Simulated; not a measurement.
InTe: the change of pressure with volume scale

Results calculated with an electronic-structure code, not measured. Periodic Kohn-Sham DFT of a crystal at fixed atoms, scaled to volume_scale times the given cell; pressure positive in compression, energy less spherical unpolarised free atoms, largest_vzz the field gradient of largest size among the nuclei.

The cell before it is scaled or strained (space group Pm-3m, No. 221):
```
cell vectors (Å)
   3.8824     0.0000     0.0000
   0.0000     3.8824     0.0000
   0.0000     0.0000     3.8824
atoms (fractions of the cell vectors)
In  0.00000  0.00000  0.00000
Te  0.50000  0.50000  0.50000
```

Settings of every row: method frozen-core PAW; functional PBEsol; relativity scalar; k mesh 11x11x11; filling fermi-dirac; smearing width 0.05 eV; wave cutoff 420 eV; paw set soft_2.

Atom start moment: 0 on all atoms.

Limits: PAW files made with PBE; no spin-orbit coupling on heavy atoms; the cell comes from a prototype or a list of computed structures and needn't be the stable phase.

| row | volume scale | V (Å³/atom) | pressure (GPa) |
| --- | --- | --- | --- |
| 1 | 0.95 | 27.797 | -0.869 |
| 2 | 0.975 | 28.528 | -1.841 |
| 3 | 1 | 29.259 | ? |
| 4 | 1.025 | 29.991 | -3.439 |
| 5 | 1.05 | 30.723 | -4.093 |

Question: what pressure should row 3 give?

Worked fit of pressure. Take u = (V_r/V)^(2/3) − 1 with V_r = 29.259 Å³ an atom, which is twice the finite (Eulerian) strain; such expansions in the strain, on which the Birch-Murnaghan equation of state is built, carry the rest volume and the bulk modulus. The shown rows have u = 0.03476, 0.01701, -0.01634, -0.03203. Least squares give pressure = −2.6925 + 47.896 × u + 130.83 × u² GPa; a straight line predicts inner rows, each left out in turn, worse (root mean square 0.084 against 0.0029 GPa). The rows lie off it by 0.001, -0.001, 0.001, -0.001. The withheld row has u = 0, so the fit gives −2.6925 + 47.896 × (0) + 130.83 × (0)² = -2.692 GPa.

The calculation gave -2.683 GPa. The fit lies 0.009 GPa (0.28 % of the column's range) below it; its largest miss of a shown row is 0.001 GPa.

Time and hardware: 5 timed runs behind this (inputs of 2 atoms) needed 4.6 to 13 s of wall time each (median 5.7 s), on one thread of Arm Neoverse V2. Launch command: `dft run input.yaml --threads 1 --pin off --max-ram 2048MiB --backend cpu --events-out ev --progress --plain --runs-dir out`. The hosts were shared, so the times are rough. The program was a development build.
